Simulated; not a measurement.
Input, command and steps of a relaxation.

```yaml
crystal:
  lattice:
    - [1.5029559736, 0.8677320359, 4.7426404652]
    - [-1.5029559736, 0.8677320359, 4.7426404652]
    - [0.0, -1.7354640718, 4.7426404652]
  atoms:
    - { symbol: W, position: [0.0, 0.0, 0.0] }
    - { symbol: "N", position: [0.2601970752, 0.2601970752, 0.2601970752] }
    - { symbol: "N", position: [0.7398029248, 0.7398029248, 0.7398029248] }
basis:
  ecutwfc: 420
kpoints:
  mp_grid: { grid: [12, 12, 12] }
hamiltonian:
  xc: lda
scf:
  occupations: { method: gaussian, width: 0.01 }
output:
  forces: true
  stress: true
  eigenvalues: true
  write_density: true
  write_potential: true
  elf: true
  volumetric_format: npy
relax:
  adjacent_minimum: "off"
  f_tol: 0.005
  max_steps: 50
  cell: { stress_tol: 0.05 }
```

```bash
dft run input.yaml --threads 1 --pin off --max-ram 2560MiB --backend cpu --events-out ev --progress --plain --runs-dir out
```

Level of theory: DFT LDA, scalar-relativistic, plane waves, PAW.

Of 8 frames 8 are shown, positions in Å and forces in eV/Å; the SCF threshold varies from step to step. Steps run on the plane waves of an earlier cell, with a Pulay correction in the pressure. The basis is chosen afresh for the last frame, the zero of the energies, and at times for earlier ones too; energy and pressure step there, also at an unchanged geometry.

```xyz
3
Lattice="1.5030 0.8677 4.7426 -1.5030 0.8677 4.7426 0.0000 -1.7355 4.7426" Properties=species:S:1:pos:R:3:forces:R:3 pbc="T T T" step=1 free_energy_over_end_meV_per_atom=9.18 pressure_GPa=-7.98
W     0.0000    0.0000    0.0000    0.0000    0.0000    0.0000
N     0.0000    0.0000    3.7021    0.0000    0.0000    0.6290
N     0.0000    0.0000   10.5259    0.0000    0.0000   -0.6290
3
Lattice="1.4843 0.8569 4.7286 -1.4843 0.8569 4.7286 0.0000 -1.7139 4.7286" Properties=species:S:1:pos:R:3:forces:R:3 pbc="T T T" step=2 free_energy_over_end_meV_per_atom=-0.53 pressure_GPa=1.56
W     0.0000    0.0000    0.0000    0.0000    0.0000    0.0000
N     0.0000    0.0000    3.6954    0.0000    0.0000    0.0226
N     0.0000    0.0000   10.4904    0.0000    0.0000   -0.0226
3
Lattice="1.4914 0.8610 4.7386 -1.4914 0.8610 4.7386 0.0000 -1.7221 4.7386" Properties=species:S:1:pos:R:3:forces:R:3 pbc="T T T" step=3 free_energy_over_end_meV_per_atom=-0.66 pressure_GPa=-0.03
W     0.0000    0.0000    0.0000    0.0000    0.0000    0.0000
N     0.0000    0.0000    3.7153    0.0000    0.0000   -0.0446
N     0.0000    0.0000   10.5007    0.0000    0.0000    0.0446
3
Lattice="1.4902 0.8603 4.7400 -1.4902 0.8603 4.7400 0.0000 -1.7207 4.7400" Properties=species:S:1:pos:R:3:forces:R:3 pbc="T T T" step=4 free_energy_over_end_meV_per_atom=-0.77 pressure_GPa=-0.16
W     0.0000    0.0000    0.0000    0.0000    0.0000    0.0000
N     0.0000    0.0000    3.7128    0.0000    0.0000    0.0173
N     0.0000    0.0000   10.5070    0.0000    0.0000   -0.0173
3
Lattice="1.4902 0.8603 4.7369 -1.4902 0.8603 4.7369 0.0000 -1.7207 4.7369" Properties=species:S:1:pos:R:3:forces:R:3 pbc="T T T" step=5 free_energy_over_end_meV_per_atom=-0.81 pressure_GPa=0.01
W     0.0000    0.0000    0.0000    0.0000    0.0000    0.0000
N     0.0000    0.0000    3.7105    0.0000    0.0000   -0.0019
N     0.0000    0.0000   10.5000    0.0000    0.0000    0.0019
3
Lattice="1.4902 0.8603 4.7369 -1.4902 0.8603 4.7369 0.0000 -1.7207 4.7369" Properties=species:S:1:pos:R:3:forces:R:3 pbc="T T T" step=6 free_energy_over_end_meV_per_atom=0.03 pressure_GPa=-0.10
W     0.0000    0.0000    0.0000    0.0000    0.0000    0.0000
N     0.0000    0.0000    3.7105    0.0000    0.0000   -0.0019
N     0.0000    0.0000   10.5000    0.0000    0.0000    0.0019
3
Lattice="1.4900 0.8603 4.7237 -1.4900 0.8603 4.7237 0.0000 -1.7205 4.7237" Properties=species:S:1:pos:R:3:forces:R:3 pbc="T T T" step=7 free_energy_over_end_meV_per_atom=-0.13 pressure_GPa=-0.01
W     0.0000    0.0000    0.0000    0.0000    0.0000    0.0000
N     0.0000    0.0000    3.6972    0.0000    0.0000    0.0008
N     0.0000    0.0000   10.4737    0.0000    0.0000   -0.0008
3
Lattice="1.4900 0.8603 4.7237 -1.4900 0.8603 4.7237 0.0000 -1.7205 4.7237" Properties=species:S:1:pos:R:3:forces:R:3 pbc="T T T" step=8 free_energy_over_end_meV_per_atom=0.00 pressure_GPa=-0.02
W     0.0000    0.0000    0.0000    0.0000    0.0000    0.0000
N     0.0000    0.0000    3.6972    0.0000    0.0000    0.0008
N     0.0000    0.0000   10.4737    0.0000    0.0000   -0.0008
```

It took 120 s on 1 thread of Intel(R) Xeon(R) Processor @ 2.50GHz (Skylake/Cascade Lake), with other jobs on the host, peak memory 0.42 GiB.

Spin–orbit coupling is left out, which can shift energies with elements as heavy as these. The cell holds layers, and where no dispersion correction was added their binding is poorly described.